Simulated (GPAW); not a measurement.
The system is CuO.

```
Cu O
1.0
     1.99097   -2.15355    0.00000
     1.99097    2.15355    0.00000
     0.00000    0.00000    5.15593
Cu O
2 2
Direct
  0.50000 0.00000 0.00000
  0.00000 0.50000 0.50000
  0.50000 0.50000 0.25000
  0.50000 0.50000 0.75000
```

Measurements of this composition are mostly on another form, of space group No. 15.

```yaml
Program: GPAW 26.7.0
Task: relaxation of cell and atoms
Functional: PBEsol
Dispersion: D3(BJ)
Potentials_or_basis: PAW data sets generated in the run's folder for this functional
Cutoff: 800 eV
Basis: pw
k_mesh: 6 × 6 × 4
Occupations: fermi-dirac, width 0.05 eV
Spin: no spin polarisation
```

At the start: pressure -6.9 GPa; volume 11.05 Å³/atom.

Question: Where does the relaxation end?

Answer: Over 9 steps the energy falls by 8.9 meV/atom and the volume is 10.56 Å³/atom (-4.5 %); space group Cccm (No. 66, to 0.05 Å).

Step by step:
```tsv
step	energy change (eV)	largest force (eV/Å)	pressure (GPa)	volume (Å³)
1	0.0000	0.0000	-6.94	44.21
2	-0.0084	0.0000	-6.15	43.99
3	-0.0325	0.0001	0.34	42.35
4	-0.0332	0.0000	-0.04	42.43
5	-0.0338	0.0000	-0.37	42.48
6	-0.0351	0.0001	-0.77	42.53
7	-0.0358	0.0002	-0.76	42.45
8	-0.0357	0.0002	-0.34	42.31
9	-0.0355	0.0001	-0.04	42.24
```

Final structure:
```
Cu O
1.0
     1.95639   -2.10319    0.00000
     1.95640    2.10320    0.00000
     0.00000    0.00000    5.13304
Cu O
2 2
Direct
  0.50000 0.00000 0.00000
  0.00000 0.50000 0.50000
  0.50000 0.50000 0.25000
  0.50000 0.50000 0.75000
```

Caveat: with this Cu data set, volumes or pressures lay over 1.5 % or 2 GPa off other programs in two to four cells of ten; the real-space grid changes only in steps as the cell moves; the run has no spin polarisation; pairwise dispersion overbinds metals, which lowers pressure and volume.

The PBEsol+D3(BJ) cell relaxation behind this (4 atoms in its input) took 5.1 min of wall time on one thread of Intel Xeon 6975P-C (Granite Rapids). The host was shared, so the time is rough.
